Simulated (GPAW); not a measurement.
Crystal: TaRu.

```xyz
2
Lattice="3.1870 0.0000 0.0000 0.0000 3.1870 0.0000 0.0000 0.0000 3.1870" Properties=species:S:1:pos:R:3 pbc="T T T"
Ta    1.5935    1.5935    1.5935
Ru    0.0000    0.0000    0.0000
```

| Property | Result |
| --- | --- |
| Program | GPAW 26.7.0 |
| Task | relaxation of cell and atoms |
| Functional | LDA |
| Potentials or basis | the program's PAW data sets (release 1.2.1) made for this functional |
| Cutoff | 600 eV |
| Basis | pw |
| k mesh | 7 × 7 × 7 |
| Occupations | fermi-dirac, width 0.05 eV |
| Spin | no spin polarisation |

At the start: pressure -17.1 GPa; volume 16.19 Å³/atom.

Where does the relaxation end?

Over 4 steps the energy falls by 60.6 meV/atom and the volume is 15.10 Å³/atom (-6.7 %); space group Pm-3m (No. 221, to 0.05 Å).

Step by step:
```tsv
step	energy change (eV)	largest force (eV/Å)	pressure (GPa)	volume (Å³)
1	0.0000	0.0000	-17.06	32.37
2	-0.0946	0.0000	-8.61	31.20
3	-0.1210	0.0000	0.79	30.12
4	-0.1213	0.0000	-0.03	30.21
```

Final structure:
```
Ta Ru
1.0
     3.11446    0.00000    0.00000
     0.00000    3.11446    0.00000
     0.00000    0.00000    3.11446
Ta Ru
1 1
Direct
  0.50000 0.50000 0.50000
  0.00000 0.00000 0.00000
```

Caveat: the real-space grid changes only in steps as the cell moves.

The LDA cell relaxation behind this (2 atoms in its input) took 43 s of wall time on one thread of Arm Neoverse V1. The host was shared, so the time is rough.
